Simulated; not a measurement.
**ZrOs: levels along high-symmetry lines**

```
Zr Os
1.0
     3.27649    0.00000    0.00000
     0.00000    3.27649    0.00000
     0.00000    0.00000    3.27649
Zr Os
1 1
Direct
  0.50000 0.50000 0.50000
  0.00000 0.00000 0.00000
```

Atom numbers follow the list: Zr1, Os2.

The cell is the one relaxed in the Materials Project (mp-11541), not relaxed further here; entries there can be hypothetical.

Spin–orbit coupling is left out, though it moves levels of the heavy atoms by tenths of an eV or more.

Level of theory: DFT, PBE, all-electron LAPW, scalar-relativistic.

Settings: a Γ-centred 11×11×11 k mesh, Fermi–Dirac smearing of 0.05 eV, basis error target 0.25 meV/atom, no spin polarisation.

Points in fractions of the reciprocal vectors of this cell: Γ (0, 0, 0), X (0, 0.5, 0), M (0.5, 0.5, 0), R (0.5, 0.5, 0.5). The path joins them by straight lines in the order Γ–X–M–Γ–R–X–R–M; legs that retrace an earlier one aren't tabulated. Energies are in eV from the Fermi level.

(1) List the levels at R between -5 and 5 eV.

(2) List the levels at M between -5 and 5 eV.

(3) List the levels at X between -5 and 5 eV.

(4) What is the band gap?

Results:

(1) -2.79 (×3), -2.03 (×3), 0.68 (×2), 3.93.

(2) -4.83, -3.18 (×2), 0.59, 0.66, 1.24 (×2), 2.85.

(3) -4.56, -3.41, -3.35, -1.58 (×2), -1.01, -0.61, 1.04 (×2), 1.10, 3.39.

(4) none: bands cross the Fermi level, a metal.

The run behind this (2 atoms in its input) took 26 s on one thread (processor not recorded). The program was a development build.
